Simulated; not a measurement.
## Relaxing SnPd3

The calculation used DFT PBE, scalar-relativistic, plane waves, PAW. Cutoff 420 eV, Γ-centred k mesh, Gaussian smearing, no spin polarisation in the final step.

This is the end of a relaxation of cell and atoms.

```
CELL_PARAMETERS angstrom
4.03934 0.00000 0.00000
0.00000 4.03934 0.00000
0.00000 0.00000 4.03934
ATOMIC_POSITIONS crystal
Sn 0.00000 0.00000 0.00000
Pd 0.00000 0.50000 0.50000
Pd 0.50000 0.00000 0.50000
Pd 0.50000 0.50000 0.00000
```

Formation energies are uncorrected and refer to the elements' standard structures at the same level.

Task: What space group does it have?

Result: Pm-3m (No. 221). Conventional cell: a = 4.039 Å. Around Sn lie 12 Pd at 2.86 Å; Pd has 4 Sn at 2.86 Å and 8 Pd at 2.86 Å.

Task: What is its formation energy per atom?

Result: -0.50 eV/atom.

Task: Is it a metal?

Result: Yes, bands cross the Fermi level on the 12×12×12 mesh.

The final run used a 12×12×12 mesh on its 4-atom cell and 0.10 eV smearing. For metals, differences of a few meV/atom aren't resolved.

Cost: 3 runs of about 1.4 core-minutes in all, on Arm Neoverse V1 (shared hosts).